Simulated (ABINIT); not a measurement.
Crystal: GaAs.

```
CELL_PARAMETERS angstrom
3.99359 0.00000 0.00000
-1.99680 3.45855 0.00000
0.00000 0.00000 6.58611
ATOMIC_POSITIONS crystal
As 0.66667 0.33333 0.87402
As 0.33333 0.66667 0.37402
Ga 0.66667 0.33333 0.49998
Ga 0.33333 0.66667 0.99998
```

Measurements of this composition are mostly on another form, of space group No. 216.

Base run:

* Program: ABINIT 10.8.3 (patched build)
* Functional: HCTH407
* Potentials or basis: JTH PAW PBE v2.0 sp
* Cutoff: 463 eV
* k mesh: 8 × 8 × 4
* Occupations: fermi-dirac, width 0.05 eV
* Spin: no spin polarisation

Its results: band gap on the k mesh 0.64 eV, direct; pressure 3.9 GPa; largest force 0.008 eV/Å.

Problem. The run is repeated on the same cell with these changes: functional from HCTH407 to RPBE. What comes out?

Solution. Band gap on the k mesh 0.60 eV, direct; pressure 4.8 GPa; largest force 0.018 eV/Å.

Caveats: the PAW data sets were made with another functional, which shifts forces and pressure a little; this set keeps more shells in the core, which shifts pressures and gaps.

Wall times with 4 atoms in the input: RPBE band structure, 91 s; HCTH407 band structure, 1.8 min. They ran on one thread of Arm Neoverse V2. Launch command: `abinit run.abi > log 2>&1`. This isn't a like-for-like benchmark. The hosts were shared with other jobs, which can slow a run.
